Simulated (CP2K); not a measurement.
Set up this calculation in CP2K 2026.2, as the native input.

- Task: band structure
- Functional: LDA
- Potentials or basis: GTH_POTENTIALS C GTH-PADE-q4; TZVP-MOLOPT-PBE-GTH basis
- Density cutoff: 6123 eV
- k mesh: 12 × 12 × 4
- Occupations: fermi-dirac, width 0.05 eV
- Spin: no spin polarisation
- SCF solver: diagonalisation with k points
- Quickstep method: GPW
- EPS_DEFAULT: 1.0E-10
- EPS_SCF: 1.0E-6
- MAX_SCF: 100
- SCF_GUESS: ATOMIC
- k points reduced by the point group: yes
- Mesh centred on Gamma: yes
- CHOLESKY: OFF
- EPS_EIGVAL: 1.0E-7
- MIXING METHOD: BROYDEN_MIXING
- MIXING ALPHA: 0.4
- NBUFFER: 8
- NGRIDS: 5
- Basis sets: C TZVP-MOLOPT-PBE-GTH-q4
- Potentials: C GTH-PADE-q4 of GTH_POTENTIALS
- ADDED_MOS: [22]
- Points a segment of the path (NPOINTS): 8
- Bands added on the path: 2
- REL_CUTOFF (Ry): 60 Ry
- MIXING BETA (1/bohr): 1.5 1/bohr
- CUTOFF of the grids: 450 Ry

Crystal: C.

```xyz
8
Lattice="2.5221 0.0000 0.0000 -1.2611 2.1842 0.0000 0.0000 0.0000 8.2371" Properties=species:S:1:pos:R:3 pbc="T T T"
C     1.2611    0.7281    6.9501
C     0.0000    1.4561    2.8315
C     1.2611    0.7281    5.4056
C     0.0000    1.4561    1.2870
C     0.0000    0.0000    7.4649
C     0.0000    0.0000    3.3463
C     0.0000    0.0000    4.8908
C     0.0000    0.0000    0.7722
```

This is a hexagonal form of diamond, not graphite.

These files were run (other wordings do the same):

c_bands.inp

```
&GLOBAL
  PROJECT c_bands
  RUN_TYPE ENERGY_FORCE
  PRINT_LEVEL LOW
&END GLOBAL
&FORCE_EVAL
  METHOD QS
  STRESS_TENSOR ANALYTICAL
  &DFT
    BASIS_SET_FILE_NAME BASIS_MOLOPT_UZH
    POTENTIAL_FILE_NAME GTH_POTENTIALS
    &MGRID
      CUTOFF 450
      REL_CUTOFF 60
      NGRIDS 5
    &END MGRID
    &QS
      METHOD GPW
      EPS_DEFAULT 1.0E-10
    &END QS
    &KPOINTS
      SCHEME MONKHORST-PACK 12 12 4
      GAMMA_CENTERED T
      SYMMETRY T
      SYMMETRY_BACKEND SPGLIB
    &END KPOINTS
    &SCF
      SCF_GUESS ATOMIC
      EPS_SCF 1.0E-6
      MAX_SCF 100
      ADDED_MOS 22
      CHOLESKY OFF
      EPS_EIGVAL 1.0E-7
      &DIAGONALIZATION ON
        ALGORITHM STANDARD
      &END DIAGONALIZATION
      &MIXING ON
        METHOD BROYDEN_MIXING
        ALPHA 0.4
        BETA 1.5
        NBUFFER 8
      &END MIXING
      &SMEAR ON
        METHOD FERMI_DIRAC
        ELECTRONIC_TEMPERATURE [K] 580.226
      &END SMEAR
    &END SCF
    &XC
      &XC_FUNCTIONAL
        &LDA_X
        &END LDA_X
        &LDA_C_PW
        &END LDA_C_PW
      &END XC_FUNCTIONAL
    &END XC
    &PRINT
      &KPOINTS ON
      &END KPOINTS
      &MULLIKEN ON
      &END MULLIKEN
      &MO ON
        ENERGIES T
        OCCUPATION_NUMBERS T
        &EACH
          QS_SCF 0
        &END EACH
        ADD_LAST NUMERIC
      &END MO
      &LOWDIN ON
      &END LOWDIN
      &HIRSHFELD ON
        SHAPE_FUNCTION DENSITY
      &END HIRSHFELD
      &BAND_STRUCTURE
        FILE_NAME bands.bs
        ADDED_MOS 2
        &KPOINT_SET
          UNITS B_VECTOR
          NPOINTS 8
          SPECIAL_POINT GAMMA 0.00000000 0.00000000 0.00000000
          SPECIAL_POINT M 0.50000000 0.00000000 0.00000000
          SPECIAL_POINT K 0.33333333 0.33333333 0.00000000
          SPECIAL_POINT GAMMA 0.00000000 0.00000000 0.00000000
          SPECIAL_POINT A 0.00000000 0.00000000 0.50000000
          SPECIAL_POINT L 0.50000000 0.00000000 0.50000000
          SPECIAL_POINT H 0.33333333 0.33333333 0.50000000
          SPECIAL_POINT A 0.00000000 0.00000000 0.50000000
        &END KPOINT_SET
        &KPOINT_SET
          UNITS B_VECTOR
          NPOINTS 8
          SPECIAL_POINT L 0.50000000 0.00000000 0.50000000
          SPECIAL_POINT M 0.50000000 0.00000000 0.00000000
        &END KPOINT_SET
        &KPOINT_SET
          UNITS B_VECTOR
          NPOINTS 8
          SPECIAL_POINT K 0.33333333 0.33333333 0.00000000
          SPECIAL_POINT H 0.33333333 0.33333333 0.50000000
        &END KPOINT_SET
      &END BAND_STRUCTURE
    &END PRINT
  &END DFT
  &SUBSYS
    &CELL
      A 2.5221000000 0.0000000000 0.0000000000
      B -1.2610500000 2.1842026709 0.0000000000
      C 0.0000000000 0.0000000000 8.2371000000
      PERIODIC XYZ
    &END CELL
    &COORD
      SCALED
      C   0.6666666667 0.3333333333 0.8437500000
      C   0.3333333333 0.6666666667 0.3437500000
      C   0.6666666667 0.3333333333 0.6562500000
      C   0.3333333333 0.6666666667 0.1562500000
      C   0.0000000000 0.0000000000 0.9062500000
      C   0.0000000000 0.0000000000 0.4062500000
      C   0.0000000000 0.0000000000 0.5937500000
      C   0.0000000000 0.0000000000 0.0937500000
    &END COORD
    &KIND C
      BASIS_SET TZVP-MOLOPT-PBE-GTH-q4
      POTENTIAL GTH-PADE-q4
    &END KIND
    &PRINT
      &ATOMIC_COORDINATES ON
      &END ATOMIC_COORDINATES
      &CELL ON
      &END CELL
    &END PRINT
  &END SUBSYS
  &PRINT
    &FORCES ON
    &END FORCES
    &STRESS_TENSOR ON
    &END STRESS_TENSOR
  &END PRINT
&END FORCE_EVAL
```

Potentials or basis: GTH_POTENTIALS C GTH-PADE-q4; TZVP-MOLOPT-PBE-GTH basis.

Command:

```console
$ OMP_NUM_THREADS=1 cp2k.psmp -i c_bands.inp -o c_bands.out
```

It gave:

```yaml
Pressure: -10.6 GPa
Largest_force: 0.342 eV/Å
Band_gap_on_the_k_mesh: 4.83 eV, indirect (least direct gap 5.27 eV)
Band_gap_along_the_path: 4.83 eV, indirect (least direct gap 5.27 eV)
```

Caveat: the basis of atomic orbitals isn't converged, which shifts pressures, moduli and gaps.

Run time: 2 min on 1 thread of Arm Neoverse V2, on a shared host, peak memory 0.5 GiB.
